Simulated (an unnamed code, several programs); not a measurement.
BaSnF6 (R-3) from a database of computed structures, relaxed with r2SCAN in the unnamed code (plane waves, PAW): the symmetry is R-3 (No. 148, trigonal); a = 7.407 Å, c = 7.383 Å in the conventional setting, 14.62 Å³ an atom. Around Ba lie 12 F at 2.80–2.92 Å; around Sn lie 6 F at 1.97 Å; around F lie 1 Sn at 1.97 Å and 2 Ba at 2.80–2.92 Å. The cell was then scaled with its shape and fractional coordinates held, which makes it stiffer than a relaxed compression. The values are computed, spin-unpolarised, and not measurements.

```
V (Å³/atom)  E (meV/atom)
     13.740         19.73
     14.178          4.64
     14.617          0.00
     15.494         15.70
```

**Question.** Pass a cubic E = c₀ + c₁u + c₂u² + c₃u³, with u = V − 14.507 Å³, through these points.

**Answer.** c₀ = 0.27, c₁ = -5.026, c₂ = 24.086, c₃ = -3.1912 (meV and Å³).

**Question.** Where is the minimum, and what bulk modulus follows?

**Answer.** dE/du = 0 at u = +0.107, so V₀ = 14.61 Å³. B = V₀ d²E/dV² = 14.61 × (2c₂ + 6c₃u) = 14.61 × 46.130 = 674 meV/Å³, and 1 meV/Å³ is 0.16022 GPa: 108 GPa. A third-order Birch-Murnaghan fit to all five points gives 14.62 Å³ and 107 GPa.

**Question.** Predict the energy and the pressure at the withheld volume, 15.055 Å³.

**Answer.** With u = +0.548: E ≈ 4.22 meV and P = −dE/dV ≈ -2.96 GPa. The run gives 4.14 meV and, from its stress, -2.95 GPa.

Run times: 5 of the runs behind this (r2SCAN single point; inputs of 8 atoms) took 4.7 to 5.6 s of wall time each (median 4.8 s), on 2 threads of Arm Neoverse V2. Launch command: `dft run input.yaml --threads 2 --pin off --max-ram 3686MiB --backend cpu --events-out ev --progress --plain --runs-dir out`. The hosts were shared, and the unnamed code was a development build.
